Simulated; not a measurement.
Space group P6_3/mmc (No. 194). a = 4.263 Å, b = 4.263 Å, c = 10.408 Å, α = 90.00°, β = 90.00°, γ = 120.00°
| atom | site | symmetry | x | y | z |
| --- | --- | --- | --- | --- | --- |
| K | 2a | -3m. | 0.0000 | 0.0000 | 0.0000 |
| Zn | 2d | -6m2 | 0.3333 | 0.6667 | 0.7500 |
| As | 2c | -6m2 | 0.3333 | 0.6667 | 0.2500 |

Equation of state of this KZnAs structure (not necessarily the ground state), with shape and atoms relaxed at each volume where symmetry leaves them free. Level of theory: DFT PBE, scalar-relativistic, plane waves, PAW.

Cutoff 420 eV; k points 12×12×4 on the computed 6-atom cell (Γ-centred); Gaussian smearing, width 0.02 eV; no spin polarisation.

| V (Å³/atom) | E − E(largest V) (meV/atom) | P (GPa) | gap on mesh (eV) |
| --- | --- | --- | --- |
| 24.027 | 22.67 | 4.55 | 0.69 |
| 24.846 | 3.10 | 3.15 | 0.57 |
| 25.665 | -9.84 | 1.95 | 0.46 |
| 26.484 | -17.08 | 0.92 | 0.36 |
| 27.303 | -19.43 | 0.02 | 0.26 |
| 28.123 | -17.56 | -0.74 | 0.17 |
| 28.942 | -12.07 | -1.39 | 0.09 |
| 30.034 | 0.00 | -2.12 | 0.00 |

Problem. Fit a third-order Birch–Murnaghan equation to E(V).

Solution. V0 = 27.33 Å³/atom, B0 = 27 GPa, B0' = 4.0.

Wall-clock times with 6 atoms in the input, where recorded: PBE fixed-volume relaxation (7 runs), 50 to 76 s each; PBE cell relaxation, 68 s. They ran on one thread (processor not recorded). Each time covers all that its run computed. The program was a development build.
